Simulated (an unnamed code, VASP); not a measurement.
This is a calculation of MgSb for VASP 6.6.1.

The input run.py:

```python
from ase.calculators.vasp import Vasp
from ase.dft.bandgap import bandgap
from ase.io import read

atoms = read('MgSb.cif', primitive_cell=True, subtrans_included=False)
calc = Vasp(
    directory='calc',
    xc='lda',
    pp='LDA',
    setups='recommended',
    prec='Accurate',
    encut=520,
    ediff=1e-07,
    ismear=0,
    sigma=0.02,
    lreal=False,
    lasph=True,
    nelm=100,
    algo='Normal',
    isif=2,
    lwave=False,
    lcharg=False,
    kpts=[8, 8, 8],
    gamma=True,
)
atoms.calc = calc

print('energy (eV):', atoms.get_potential_energy())
print('free energy (eV):', atoms.get_potential_energy(force_consistent=True))
print('forces (eV/A):')
print(atoms.get_forces())
print('stress (eV/A^3, Voigt):', atoms.get_stress())
print('Fermi level (eV):', calc.get_fermi_level())
gap, top, bottom = bandgap(calc)
print('band gap (eV):', gap, 'from (spin, k, band)', top, 'to', bottom)
```

MgSb.cif

```cif
data_MgSb
_cell_length_a 5.95175200
_cell_length_b 5.95175200
_cell_length_c 5.95175200
_cell_angle_alpha 90.00000000
_cell_angle_beta 90.00000000
_cell_angle_gamma 90.00000000
_space_group_name_H-M_alt 'Fm-3m'
_space_group_name_Hall '-F 4 2 3'
_space_group_IT_number 225
loop_
_space_group_symop_operation_xyz
'x,y,z'
'-x,-y,-z'
'-y,x,z'
'y,-x,-z'
'-x,-y,z'
'x,y,-z'
'y,-x,z'
'-y,x,-z'
'x,-y,-z'
'-x,y,z'
'-y,-x,-z'
'y,x,z'
'-x,y,-z'
'x,-y,z'
'y,x,-z'
'-y,-x,z'
'z,x,y'
'-z,-x,-y'
'z,-y,x'
'-z,y,-x'
'z,-x,-y'
'-z,x,y'
'z,y,-x'
'-z,-y,x'
'-z,x,-y'
'z,-x,y'
'-z,-y,-x'
'z,y,x'
'-z,-x,y'
'z,x,-y'
'-z,y,x'
'z,-y,-x'
'y,z,x'
'-y,-z,-x'
'x,z,-y'
'-x,-z,y'
'-y,z,-x'
'y,-z,x'
'-x,z,y'
'x,-z,-y'
'-y,-z,x'
'y,z,-x'
'-x,-z,-y'
'x,z,y'
'y,-z,-x'
'-y,z,x'
'x,-z,y'
'-x,z,-y'
'x,y+1/2,z+1/2'
'-x,-y+1/2,-z+1/2'
'-y,x+1/2,z+1/2'
'y,-x+1/2,-z+1/2'
'-x,-y+1/2,z+1/2'
'x,y+1/2,-z+1/2'
'y,-x+1/2,z+1/2'
'-y,x+1/2,-z+1/2'
'x,-y+1/2,-z+1/2'
'-x,y+1/2,z+1/2'
'-y,-x+1/2,-z+1/2'
[... 41 lines left out ...]
'-x+1/2,-y,z+1/2'
'x+1/2,y,-z+1/2'
'y+1/2,-x,z+1/2'
'-y+1/2,x,-z+1/2'
'x+1/2,-y,-z+1/2'
'-x+1/2,y,z+1/2'
'-y+1/2,-x,-z+1/2'
'y+1/2,x,z+1/2'
'-x+1/2,y,-z+1/2'
'x+1/2,-y,z+1/2'
'y+1/2,x,-z+1/2'
'-y+1/2,-x,z+1/2'
'z+1/2,x,y+1/2'
'-z+1/2,-x,-y+1/2'
'z+1/2,-y,x+1/2'
'-z+1/2,y,-x+1/2'
'z+1/2,-x,-y+1/2'
'-z+1/2,x,y+1/2'
'z+1/2,y,-x+1/2'
'-z+1/2,-y,x+1/2'
'-z+1/2,x,-y+1/2'
'z+1/2,-x,y+1/2'
'-z+1/2,-y,-x+1/2'
'z+1/2,y,x+1/2'
'-z+1/2,-x,y+1/2'
'z+1/2,x,-y+1/2'
'-z+1/2,y,x+1/2'
'z+1/2,-y,-x+1/2'
'y+1/2,z,x+1/2'
'-y+1/2,-z,-x+1/2'
'x+1/2,z,-y+1/2'
'-x+1/2,-z,y+1/2'
'-y+1/2,z,-x+1/2'
'y+1/2,-z,x+1/2'
'-x+1/2,z,y+1/2'
'x+1/2,-z,-y+1/2'
'-y+1/2,-z,x+1/2'
'y+1/2,z,-x+1/2'
'-x+1/2,-z,-y+1/2'
'x+1/2,z,y+1/2'
'y+1/2,-z,-x+1/2'
'-y+1/2,z,x+1/2'
'x+1/2,-z,y+1/2'
'-x+1/2,z,-y+1/2'
'x+1/2,y+1/2,z'
'-x+1/2,-y+1/2,-z'
'-y+1/2,x+1/2,z'
'y+1/2,-x+1/2,-z'
'-x+1/2,-y+1/2,z'
'x+1/2,y+1/2,-z'
'y+1/2,-x+1/2,z'
'-y+1/2,x+1/2,-z'
'x+1/2,-y+1/2,-z'
'-x+1/2,y+1/2,z'
'-y+1/2,-x+1/2,-z'
'y+1/2,x+1/2,z'
'-x+1/2,y+1/2,-z'
'x+1/2,-y+1/2,z'
'y+1/2,x+1/2,-z'
'-y+1/2,-x+1/2,z'
'z+1/2,x+1/2,y'
'-z+1/2,-x+1/2,-y'
'z+1/2,-y+1/2,x'
'-z+1/2,y+1/2,-x'
'z+1/2,-x+1/2,-y'
'-z+1/2,x+1/2,y'
'z+1/2,y+1/2,-x'
'-z+1/2,-y+1/2,x'
'-z+1/2,x+1/2,-y'
'z+1/2,-x+1/2,y'
'-z+1/2,-y+1/2,-x'
'z+1/2,y+1/2,x'
'-z+1/2,-x+1/2,y'
'z+1/2,x+1/2,-y'
'-z+1/2,y+1/2,x'
'z+1/2,-y+1/2,-x'
'y+1/2,z+1/2,x'
'-y+1/2,-z+1/2,-x'
'x+1/2,z+1/2,-y'
'-x+1/2,-z+1/2,y'
'-y+1/2,z+1/2,-x'
'y+1/2,-z+1/2,x'
'-x+1/2,z+1/2,y'
'x+1/2,-z+1/2,-y'
'-y+1/2,-z+1/2,x'
'y+1/2,z+1/2,-x'
'-x+1/2,-z+1/2,-y'
'x+1/2,z+1/2,y'
'y+1/2,-z+1/2,-x'
'-y+1/2,z+1/2,x'
'x+1/2,-z+1/2,y'
'-x+1/2,z+1/2,-y'
loop_
_atom_site_label
_atom_site_type_symbol
_atom_site_symmetry_multiplicity
_atom_site_Wyckoff_symbol
_atom_site_fract_x
_atom_site_fract_y
_atom_site_fract_z
_atom_site_occupancy
Sb1 Sb 4 b 0.5000000000 0.0000000000 0.0000000000 1
Mg1 Mg 4 a 0.0000000000 0.0000000000 0.0000000000 1
```

Potentials or basis: VASP PAW LDA potentials, release 64 (Sb, Mg).

Command:

```bash
$ python run.py
```

Problem. Set up the same calculation for the unnamed code. Potentials there: unnamed-code PAW.

Solution. As run (the cutoff follows the program's own potentials):

Contents of input.yaml:

```yaml
crystal:
  lattice:
    - [0.0, 2.975876, 2.975876]
    - [2.975876, 0.0, 2.975876]
    - [2.975876, 2.975876, 0.0]
  atoms:
    - { symbol: Sb, position: [0.5, 0.5, 0.5] }
    - { symbol: Mg, position: [0.0, 0.0, 0.0] }
hamiltonian:
  xc: lda
  pseudopotentials: { kind: paw }
kpoints:
  mp_grid: { grid: [8, 8, 8] }
scf:
  occupations: { method: gaussian, width: 0.02 }
output:
  forces: true
  stress: true
  eigenvalues: true
```

Potentials or basis: unnamed-code PAW.

Run with:

```console
$ dft run input.yaml --threads 2 --pin off --max-ram 5632MiB --backend cpu --events-out ev --progress --plain --runs-dir out
```

Both were run:

|  | VASP | unnamed code | unnamed code less VASP |
| --- | --- | --- | --- |
| gap on the k mesh at the Fermi level (eV) | none | none | - |
| pressure (GPa) | -3.2 | -3.1 | +0.07 |

A gap of «none» marks a metal or a gap that the smearing closes. The two sets of potentials don't hold the same shells in valence.

Caveats: the PAW data sets come from PBE, with cores solved anew for the run's functional, which leaves a small shift of forces and pressure (unnamed code). Spin-orbit coupling is left out, which matters for the levels of Sb.

Cost of the runs:

- unnamed code: 0.68 s of wall time on 2 threads of an Arm Neoverse V2, started by `dft run input.yaml --threads 2 --pin off --max-ram 5632MiB --backend cpu --events-out ev --progress --plain --runs-dir out`.

Each run was timed once on a host shared with other jobs, which can slow it. A run may also have computed things that aren't shown. The unnamed code was a development build. These times show the scale of the cost.
